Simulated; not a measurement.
## CrAgS2 (R3m): majority and minority states

```
Cr Ag S
1.0
     1.74870    1.00961    6.82700
    -1.74870    1.00961    6.82700
     0.00000   -2.01922    6.82700
Cr Ag S
1 1 2
Cartesian
  0.0000 0.0000 0.0000
  0.0000 0.0000 3.1950
  0.0000 0.0000 5.5565
  0.0000 0.0000 15.0351
```

Geometry: a measured structure from COD (the entry's cell lengths or inner coordinates differ somewhat from later room-temperature determinations); nothing is relaxed.

Settings: LDA, 11×11×11 k mesh, Fermi–Dirac smearing of 0.08 eV. LAPW is all-electron LAPW. Site moments are integrated in spheres about the atoms. Start moments (μB): Cr1 3. DFT+U (Dudarev's form): U = 3.0 eV on Cr d.

Q: Give the density of states by spin, smoothed by a Gaussian of 0.15 eV.

A: 
```tsv
E − E_F (eV)	majority (states/eV/cell)	minority (states/eV/cell)
-7.00	0.02	0.00
-6.75	0.25	0.00
-6.50	0.85	0.02
-6.25	1.48	0.32
-6.00	1.29	1.22
-5.75	1.40	1.78
-5.50	2.07	1.17
-5.25	1.62	1.74
-5.00	1.81	2.21
-4.75	2.55	2.49
-4.50	4.16	3.52
-4.25	3.69	3.89
-4.00	2.92	2.23
-3.75	3.29	2.72
-3.50	4.03	3.06
-3.25	3.61	1.55
-3.00	2.47	1.47
-2.75	2.07	2.28
-2.50	2.27	2.40
-2.25	2.66	1.79
-2.00	2.31	1.83
-1.75	2.27	2.03
-1.50	2.13	1.94
-1.25	1.68	1.15
-1.00	1.40	0.71
-0.75	1.05	0.34
-0.50	0.50	0.10
-0.25	0.13	0.01
0.00	0.01	0.00
0.25	0.10	0.00
0.50	0.60	0.00
0.75	1.19	0.00
1.00	1.28	0.05
1.25	1.52	0.37
1.50	1.83	0.97
1.75	1.12	1.37
2.00	0.35	1.24
2.25	0.07	1.83
2.50	0.14	2.19
2.75	0.33	2.22
3.00	0.58	3.35
3.25	0.79	3.23
3.50	0.95	2.63
3.75	0.87	1.37
4.00	0.54	1.15
4.25	0.40	1.30
4.50	0.44	1.06
```
Site moments (μB): Cr1 3.14, Ag2 -0.01, S3 -0.13, S4 -0.09. Cell moment 3.00 μB.

Löwdin populations of d and f shells (filled inner shells left out):

```tsv
shell	up	down
Cr1 3d	4.01	0.75
Ag2 4d	4.92	4.93
```

These are results for the start and cell typed. The real compound can order otherwise, in a larger cell, or not at all, since semilocal functionals without spin fluctuations often overstate magnetism; near a collapse of the moment, mesh and smearing move it by tens of per cent.

The run behind this (4 atoms in its input) took 6.4 min (wall time) on 2 threads of Intel Xeon Platinum 8175M (Skylake/Cascade Lake), with a peak memory of 1.8 GiB. The command was `dft run input.yaml --threads 2 --pin off --max-ram 6144MiB --backend cpu --events-out ev --progress --plain --runs-dir out`. The host was shared with other jobs. The program was a development build.
